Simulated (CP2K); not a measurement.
TlBiSe2:

```
Bi Tl Se
1.0
     7.97776    0.00000    0.00000
     6.82842    4.12521    0.00000
     6.82842    1.90249    3.66031
Bi Tl Se
1 1 2
Direct
  0.00000 0.00000 0.00000
  0.50000 0.50000 0.50000
  0.26120 0.26120 0.26120
  0.73880 0.73880 0.73880
```

The cell comes from a database or a generator and needn't be the stable form of this composition.

Program: CP2K 2026.2. Alike in all runs: task band structure; cell as given; k mesh 7 × 7 × 7.

Q: Order these runs on this cell by their pressure, lowest first.
A. level LDA; potentials or basis GTH_POTENTIALS Bi GTH-PADE-q5, Tl GTH-PADE-q13, Se GTH-PADE-q6; TZVP-MOLOPT-PBE-GTH basis; spin off; smearing fermi-dirac 0.0259 eV; EPS_DEFAULT 1.0E-9; NGRIDS 5; points a segment of the path (NPOINTS) 10; bands added on the path 4
B. level PBEsol; potentials or basis POTENTIAL_UZH Bi GTH-PBE-q5, Tl GTH-PBE-q13, Se GTH-PBE-q6; TZVP-MOLOPT-PBE-GTH basis; spin off; smearing fermi-dirac 0.05 eV; EPS_DEFAULT 1.0E-9; NGRIDS 4; points a segment of the path (NPOINTS) 8; bands added on the path 6
C. level PBE; potentials or basis GTH_SOC_POTENTIALS Bi GTH-PBE-q5, Tl GTH-PBE-q13, Se GTH-PBE-q6; TZVP-MOLOPT-PBE-GTH basis; spin SOC, no magnetisation; smearing fermi-dirac 0.1 eV; EPS_DEFAULT 1.0E-10; NGRIDS 4; points a segment of the path (NPOINTS) 6; bands added on the path 6; soc after scf yes

A: A (-2.9 GPa), B (-0.4 GPa), C (1.4 GPa).

Caveats: the basis of atomic orbitals isn't converged, which shifts pressures, moduli and gaps; the potentials were made for another functional, which shifts forces and pressure (some runs).

Wall times with 4 atoms in the input: LDA band structure, 47 s; PBEsol band structure, 51 s; PBE band structure with spin-orbit coupling, 77 s. They ran on 2 MPI ranks of Arm Neoverse V2. Launch command: `OMP_NUM_THREADS=1 mpirun -n 2 cp2k.psmp -i tlbise2_bands.inp -o tlbise2_bands.out`. This isn't a like-for-like benchmark. The hosts were shared, so the times are rough.
